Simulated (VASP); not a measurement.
PbO (Litharge) in VASP: the effect of exact exchange

PbO (Litharge):

```xyz
4
Lattice="3.9900 0.0000 0.0000 0.0000 3.9900 0.0000 0.0000 0.0000 5.0100" Properties=species:S:1:pos:R:3 pbc="T T T"
Pb    1.9950    0.0000    3.8076
Pb    0.0000    1.9950    1.2024
O     1.9950    1.9950    0.0000
O     0.0000    0.0000    0.0000
```

Alike in all runs:

```yaml
Program: VASP 6.6.1
Task: single point
Functional: HSE(alpha, omega)
Potentials_or_basis: VASP PAW PBE potentials, release 64 (Pb_d, O)
Cutoff: 520 eV
k_mesh: 4 × 4 × 3
Occupations: fermi-dirac, width 0.05 eV
Spin: no spin polarisation
```

| exact exchange | gap on the mesh (eV) | pressure (GPa) | largest force (eV/Å) |
| --- | --- | --- | --- |
| 0.05 | ? | ? | ? |
| 0.1 | 1.42 | 1.5 | 0.23 |
| 0.15 | 1.55 | 0.8 | 0.35 |
| 0.2 | 1.69 | 0.1 | 0.47 |
| 0.25 | 1.83 | -0.7 | 0.59 |
| 0.3 | 1.97 | -1.4 | 0.71 |
| 0.4 | 2.27 | -2.8 | 0.93 |
| 0.5 | 2.57 | -4.2 | 1.15 |

Question: What does the run with exact exchange 0.05 give?

Answer: gap on the mesh 1.29 eV; pressure 2.3 GPa; largest force 0.10 eV/Å.

Worked out: A straight line through the other rows of the gap on the mesh, of slope 2.88 eV per unit of exact exchange, extrapolates to 1.26 eV, against the run's 1.29. A straight line through the other rows of the pressure, of slope -14.3 GPa per unit of exact exchange, extrapolates to 2.2 GPa, against the run's 2.3. A straight line through the other rows of the largest force, of slope 2.3 eV/Å per unit of exact exchange, extrapolates to 0.12 eV/Å, against the run's 0.10.

Caveats: the PAW data sets were made with another functional, which shifts forces and pressure a little; spin-orbit coupling is left out, which as a rule narrows the gap of such compounds by several tenths of an eV; an odd mesh through Γ misses points on the zone boundary, where band edges often lie.

Timing: 8 timed runs behind this (HSE(alpha single point; inputs of 4 atoms) took 7.4 to 9 min of wall time each (median 8.7 min), on one MPI rank of Intel Xeon 6975P-C (Granite Rapids). Launch command: `mpirun -np 1 vasp_std > vasp.out`. The hosts were shared with other jobs.
